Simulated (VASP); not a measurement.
Runs of VASP 6.6.1 on YSb. The structure is cubic, space group Fm-3m (No. 225). Conventional cell: a = 6.118 Å, b = 6.118 Å, c = 6.118 Å, α = 90.00°, β = 90.00°, γ = 90.00°. Y (site symmetry m-3m) has 6 Sb at 3.06 Å as nearest neighbours. Sb (site symmetry m-3m) has 6 Y at 3.06 Å as nearest neighbours. 

```tsv
task	level	potentials or basis	spin	cell	cutoff (eV)	k mesh for the DOS	occupations for the DOS	pressure (GPa)
relaxation of cell and atoms	PBEsol	VASP PAW PBE potentials, release 64 (Y_sv, Sb)	off	relaxed	600	-	-	0.0
band structure	LDA	VASP PAW LDA potentials, release 64 (Y_sv, Sb)	off	as given	520	-	-	-1.8
band structure	r2SCAN	VASP PAW PBE potentials, release 64 (Y_sv, Sb)	off	as given	520	-	-	(a)
band structure	PBEsol	VASP PAW PBE potentials, release 64 (Y_sv, Sb)	off	as given	520	-	-	0.0
band structure	PBEsol	VASP PAW PBE potentials, release 64 (Y_sv, Sb)	SOC, no magnetisation	as given	520	-	-	0.0
```

Alike in all rows: k mesh 10 × 10 × 10; smearing methfessel-paxton 0.1 eV.

Q: Fill in the values left out.

A: (a) 3.2.

Caveats: the PAW data sets were made with another functional, which shifts forces and pressure a little (some runs); the relaxation stopped at its first step, so nothing moved (some runs).

Wall times with 2 atoms in the input: PBEsol cell relaxation, 13 s; LDA band structure, 19 s; PBEsol band structure, 19 s; r2SCAN band structure, 71 s; PBEsol band structure with spin-orbit coupling, 1.8 min. They ran on 4 MPI ranks of Intel Xeon Platinum 8488C (Sapphire Rapids). Each time covers all that its run computed. The hosts were shared with other jobs.
